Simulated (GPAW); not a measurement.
**AlAs: dielectric tensor with PBE**

**Measured values to compare with.**

From a printed reference work, textbook, for a bulk crystal of AlAs: high-frequency dielectric constant 8.16.

AlAs:

```
CELL_PARAMETERS angstrom
0.00000 2.83040 2.83040
2.83040 0.00000 2.83040
2.83040 2.83040 0.00000
ATOMIC_POSITIONS crystal
As 0.75000 0.75000 0.75000
Al 0.00000 0.00000 0.00000
```

```
Program             : GPAW 26.7.0
Task                : dielectric tensor
Functional          : PBE
Potentials or basis : GPAW PAW data sets (gpaw-data 1.2.1)
Cutoff              : 400 eV
Basis               : pw
k mesh              : 7 × 7 × 7
Occupations         : fermi-dirac, width 0.001 eV
Spin                : no spin polarisation
Response ecut       : 80 eV
Maxiter             : 150
Response k mesh     : 20 × 20 × 20
Response bands      : 24
Kernels             : ["RPA"]
Coarser k mesh      : 20 × 20 × 20
```

```json
{
  "Band gap on the k mesh": "1.54 eV, indirect (least direct gap 2.06 eV)",
  "Electronic dielectric tensor (diagonal)": "8.51"
}
```

Electronic dielectric tensor:
```
8.51 0.00 0.00
0.00 8.51 0.00
0.00 0.00 8.51
```

It took 100 s on 1 thread of Arm Neoverse V1 (shared host), peak memory 0.39 GiB.

Against the measured high-frequency dielectric constant of AlAs, 8.16 (a printed reference work, textbook), the calculated 8.51 is off by +4.3 %.

Caveat: the long-wavelength limit can be off by a per cent or two.
